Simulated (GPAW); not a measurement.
Pt:

```
CELL_PARAMETERS angstrom
2.74346 0.00000 0.00000
-0.91281 2.60623 0.00000
-0.91209 -1.27385 2.22409
ATOMIC_POSITIONS crystal
Pt 0.00000 0.00000 0.00000
```

This isn't the form of Pt at room conditions, which is fcc.

The cell isn't the ideal one: cell sheared at random, sigma 0.01, atoms nudged by 0.01 Å.

- Program: GPAW 26.7.0
- Task: relaxation of cell and atoms
- Functional: r2SCAN
- Potentials or basis: GPAW PAW data sets (gpaw-data 1.2.1)
- Cutoff: 600 eV
- Basis: pw
- k mesh: 7 × 7 × 7
- Occupations: fermi-dirac, width 0.05 eV
- Spin: no spin polarisation

At the start: pressure -6.2 GPa; volume 15.90 Å³/atom.

**Question.** How do energy, volume and symmetry change on relaxing?

**Answer.** Over 4 steps the energy falls by 9.7 meV/atom and the volume is 15.49 Å³/atom (-2.6 %); space group Im-3m (No. 229, to 0.05 Å).

Step by step:
| step | energy change (eV) | largest force (eV/Å) | pressure (GPa) | volume (Å³) |
| --- | --- | --- | --- | --- |
| 1 | 0.0000 | 0.0000 | -6.24 | 15.90 |
| 2 | -0.0090 | 0.0000 | 0.15 | 15.49 |
| 3 | -0.0094 | 0.0000 | 0.18 | 15.48 |
| 4 | -0.0097 | 0.0000 | 0.02 | 15.49 |

Final structure:
```xyz
1
Lattice="2.7207 0.0093 -0.0094 -0.8964 2.5683 -0.0089 -0.9164 -1.2701 2.2235" Properties=species:S:1:pos:R:3 pbc="T T T"
Pt    0.0000    0.0000    0.0000
```

Caveat: the k mesh is coarse (spacing up to 0.40 Å⁻¹), so the values aren't converged; the real-space grid changes only in steps as the cell moves; the PAW data sets were made with another functional, which shifts forces and pressure a little.

The r2SCAN cell relaxation behind this took 7 min (wall time) on one thread of Arm Neoverse V1. The host was shared with other jobs, which can slow a run.
